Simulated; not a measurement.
A plane-wave DFT run (scalar-relativistic PAW potentials unless the input names others): input and command.

```yaml
crystal:
  lattice:
    - [3.4571821324, 0.0, 0.0]
    - [0.0, 3.4571821324, 0.0]
    - [0.0, 0.0, 3.4571821324]
  atoms:
    - { symbol: Si, position: [0.0, 0.0, 0.0] }
    - { symbol: Ni, position: [0.0, 0.5, 0.5] }
    - { symbol: Ni, position: [0.5, 0.0, 0.5] }
    - { symbol: Ni, position: [0.5, 0.5, 0.0] }
basis:
  ecutwfc: 420
kpoints:
  mp_grid: { grid: [12, 12, 12] }
hamiltonian:
  xc: pbe
  hubbard: { sites: [{ species: Si, l: f, u_eff: 4.0 }] }
scf:
  occupations: { method: gaussian, width: 0.1 }
  max_iter: 50
output:
  forces: true
  eigenvalues: true
  stress: true
```

```bash
dft run input.yaml --threads 1 --pin off --max-ram 2560MiB --backend cpu --events-out ev --progress --plain --runs-dir out
```

**Question.** What is wrong with this input?

**Answer.** The program refuses it, because of a U on a shell that isn't there (hamiltonian.hubbard: not typed → {"sites": [{"species": "Si", "l": "f", "u_eff": 4.0}]}). Without that key it is accepted.

Abridged log:
```
Error: inconsistent input (hamiltonian.hubbard.sites[].l, hamiltonian.hubbard.sites[].shell): the file of Si doesn't list 4f, and it can't be added: PBE doesn't bind the shell 4f of the free atom, whose level lies at +1.08 eV. Type an atom or ion with it (hamiltonian.pseudopotentials.projection_atoms), take another file or name another shell
```